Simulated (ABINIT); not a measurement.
Crystal: SiC (Moissanite 3C).

```xyz
2
Lattice="0.0000 2.1790 2.1790 2.1790 0.0000 2.1790 2.1790 2.1790 0.0000" Properties=species:S:1:pos:R:3 pbc="T T T"
Si    0.0000    0.0000    0.0000
C     3.2685    3.2685    3.2685
```

Base run:

- Program: ABINIT 10.8.3 (patched build)
- Functional: BLYP
- Potentials or basis: JTH PAW PBE v2.0
- Cutoff: 626 eV
- k mesh: 10 × 10 × 10
- Occupations: fermi-dirac, width 0.05 eV
- Spin: no spin polarisation

Its results: band gap on the k mesh 1.70 eV, indirect (least direct gap 4.85 eV); pressure 8.1 GPa.

**Question.** The run is repeated on the same cell with these changes: functional from BLYP to r2SCAN. What comes out?

**Answer.** Band gap on the k mesh 1.69 eV, indirect (least direct gap 5.03 eV); pressure 1.2 GPa.

Caveats: the PAW data sets were made with another functional, which shifts forces and pressure a little.

A k mesh can miss the band edges.

Wall-clock times with 2 atoms in the input: BLYP single point, 11 s; r2SCAN single point, 36 s. They ran on one thread of Arm Neoverse V2. Launch command: `abinit run.abi > log 2>&1`. Each time covers all that its run computed. The hosts were shared with other jobs.
